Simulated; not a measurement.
## ZrBrN: the effect of functional

The system is ZrBrN.

```
Zr Br N
1.0
     3.61974    0.00000    0.00000
     0.00000    4.11929    0.00000
     0.00000    0.00000    9.02239
Zr Br N
2 2 2
Direct
  0.50000 0.00000 0.90199
  0.00000 0.50000 0.09801
  0.50000 0.50000 0.32986
  0.00000 0.00000 0.67014
  0.50000 0.50000 0.96949
  0.00000 0.00000 0.03051
```

The cell is a database's computed one.

Alike in all runs:

- Program: an electronic-structure code
- Task: band structure
- Potentials or basis: all-electron LAPW, scalar-relativistic
- Cutoff: 294 eV
- Basis error allowed: 0.002 eV/atom
- k mesh: 7 × 7 × 3
- Occupations: fermi-dirac, width 0.05 eV
- Spin: no spin polarisation

One run gave: gap on the mesh 2.21 eV; pressure -0.1 GPa; largest force 0.04 eV/Å. Which functional did it use?
A. r2SCAN
B. LDA
C. PBEsol

A.

```tsv
functional	gap on the mesh (eV)	pressure (GPa)	largest force (eV/Å)
PBEsol	1.75	-2.1	0.23
LDA	1.73	-4.5	0.36
r2SCAN	2.21	-0.1	0.04
```

Caveats: this functional lacks dispersion, which binds the layers, so the pressure and a relaxed spacing across them are unreliable (some runs).

A k mesh can miss the band edges.

Not every run made on this cell is shown here.

Wall-clock times with 6 atoms in the input: LDA band structure, 16 s; PBEsol band structure, 16 s; r2SCAN band structure, 16 s. They ran on 4 threads of Intel Xeon 6975P-C (Granite Rapids). The times give a sense of scale, and aren't a controlled comparison. The hosts were shared, and the program was a development build.
